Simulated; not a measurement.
# Convergence of LaZn

```
La Zn
1.0
     3.75000    0.00000    0.00000
     0.00000    3.75000    0.00000
     0.00000    0.00000    3.75000
La Zn
1 1
Cartesian
  1.8750 1.8750 1.8750
  0.0000 0.0000 0.0000
```

Atoms are numbered in the order listed.

The cell is COD entry 9008827, as deposited and not checked against the literature; nothing was relaxed.

No spin–orbit coupling, which matters for the heavy atoms here.

Level of theory: DFT, PBE, all-electron LAPW, scalar-relativistic.

Settings: a Γ-centred 9×9×9 k mesh, Fermi–Dirac smearing of 0.05 eV, basis error target 1 meV/atom, no spin polarisation. One setting is then changed at a time.

```
      k mesh  free energy less the base's (meV/atom)  P (GPa)  cutoff chosen (eV)
9×9×9 (base)                                     0.0     0.66                 160
       3×3×3                                    -175    -2.28                 160
       4×4×4                                   -50.9    -0.68                 160
       7×7×7                                       ?     0.73                 160
    13×13×13                                    -7.1        ?                 160
```

(1) What belongs in the row "13×13×13", column "P (GPa)"?

(2) Give the missing entry: row "7×7×7", column "free energy less the base's (meV/atom)".

Results:

(1) 0.52.

(2) -5.2.

Timing: 5 timed runs behind this (inputs of 2 atoms) took 2.4 to 27 s of wall time each (median 7.3 s), on one thread of Arm Neoverse V1 or Intel Xeon Platinum 8259CL (Skylake/Cascade Lake). Launch command: `dft run input.yaml --threads 1 --pin off --max-ram 2048MiB --backend cpu --events-out ev --progress --plain --runs-dir out`. The hosts were shared with other jobs. The program was a development build.
